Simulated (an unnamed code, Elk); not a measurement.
## KI: strain and displacement

```
CELL_PARAMETERS angstrom
0.00000 3.52455 3.52455
3.52455 0.00000 3.52455
3.52455 3.52455 0.00000
ATOMIC_POSITIONS crystal
K 0.00000 0.00000 0.00000
I 0.50000 0.50000 0.50000
```

Atoms are numbered in the order listed.

The conventional cell has a = 7.049 Å, b = 7.049 Å, c = 7.049 Å, α = 90.00°, β = 90.00°, γ = 90.00°. K (atom 1) is surrounded by 6 I at 3.52 Å. I (atom 2) has 6 K at 3.52 Å as nearest neighbours.

The cell is COD entry 9009735, as deposited and not checked against the literature; nothing was relaxed.

Spin–orbit coupling is left out, though it moves levels of the heavy atoms by tenths of an eV or more.

Computed with DFT, PBE, all-electron APW+lo, Dirac cores, scalar-relativistic bands (Elk 11.2.3 with local patches).

Sampling and basis: a Γ-centred 7×7×7 k mesh, Fermi–Dirac smearing of 0.0136 eV, R·Kmax = 8 on the mean sphere radius, lmax = 10, no spin polarisation; local orbitals for empty d or f shells were added to the species files; the unnamed code's LAPW agrees with Elk's plain run of this crystal within 0.15 eV in the gap (where the two part, Elk's levels and gaps are left out).

x, y and z are the Cartesian axes of the cell as listed; fractional coordinates follow a strain, and an engineering shear is twice the off-diagonal strain component.

Vzz stands for the principal value of largest size of the field-gradient tensor, whatever its axis.

Spin–orbit coupling is left out, which moves gradients at and beside heavy atoms by some per cent and at worst by a factor of two.

With equal xy, yz and zx engineering shear strains of -1 %: Vzz in 10²¹ V/m²: K1 0 → 0.07 (η = 0.00), I2 0 → -0.51 (η = 0.00); gap on the k mesh 4.00 → 3.97 eV.

Wall-clock times with 2 atoms in the input: unnamed code, 5.5 s, on one thread of Arm Neoverse N1 or Arm Neoverse V2 (where recorded). The times give a sense of scale. Some hosts were shared, and the unnamed code was a development build.
